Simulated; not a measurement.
The system is EuCo2As2.

```
Eu As Co
1.0
    -2.01194    2.01194    5.20845
     2.01194   -2.01194    5.20845
     2.01194    2.01194   -5.20845
Eu As Co
1 2 2
Cartesian
  0.0000 0.0000 0.0000
  0.0000 0.0000 6.6661
  0.0000 0.0000 3.7508
  2.0119 0.0000 2.6042
  0.0000 2.0119 2.6042
```

The cell is a database's computed one.

* Program: an electronic-structure code
* Task: relaxation of cell and atoms
* Functional: PBE
* Dispersion: D4
* Potentials or basis: built-in PAW
* Cutoff: 420 eV (not typed: the program's choice for these potentials)
* k mesh: 9 × 9 × 9
* Occupations: fermi-dirac, width 0.05 eV
* Spin: collinear spin, ferromagnetic start
* Starting moments: [7.0, 0.0, 0.0, 2.0, 2.0] μB

At the start: volume 16.87 Å³/atom.

Task: How do energy, volume and symmetry change on relaxing?

Result: It ends after 5 steps and the volume is 16.21 Å³/atom (-3.9 %); space group I4/mmm (No. 139, to 0.05 Å); moment 8.25 μB per cell.

The path:
```
step  energy change (eV)  largest force (eV/Å)  volume (Å³)
   1              0.0000                0.4295        84.33
   2             -0.0512                0.0584        80.32
   3             -0.0529                0.0278        81.13
   4             -0.0530                0.0069        81.04
   5             -0.0515                0.0071        81.04
```

Final structure:
```
CELL_PARAMETERS angstrom
-1.98918 1.98918 5.12045
1.98918 -1.98918 5.12045
1.98918 1.98918 -5.12045
ATOMIC_POSITIONS crystal
Eu 0.00000 0.00000 0.00000
As 0.63405 0.63405 0.00000
As 0.36595 0.36595 0.00000
Co 0.25000 0.75000 0.50000
Co 0.75000 0.25000 0.50000
```

Caveat: the plane-wave basis is chosen anew once the cell has moved, so the energies of steps on either side of that aren't comparable; without U or exact exchange the f levels are misplaced, which can close gaps and shift moments and volumes; pairwise dispersion overbinds metals, which lowers pressure and volume.

The PBE+D4 cell relaxation behind this (5 atoms in its input) took 3.6 min of wall time on 2 threads of Intel Xeon Platinum 8375C (Ice Lake), with a peak memory of 1.1 GiB. Command: `dft run input.yaml --threads 2 --pin off --max-ram 5632MiB --backend cpu --events-out ev --progress --plain --runs-dir out`. The host was shared with other jobs. The program was a development build.
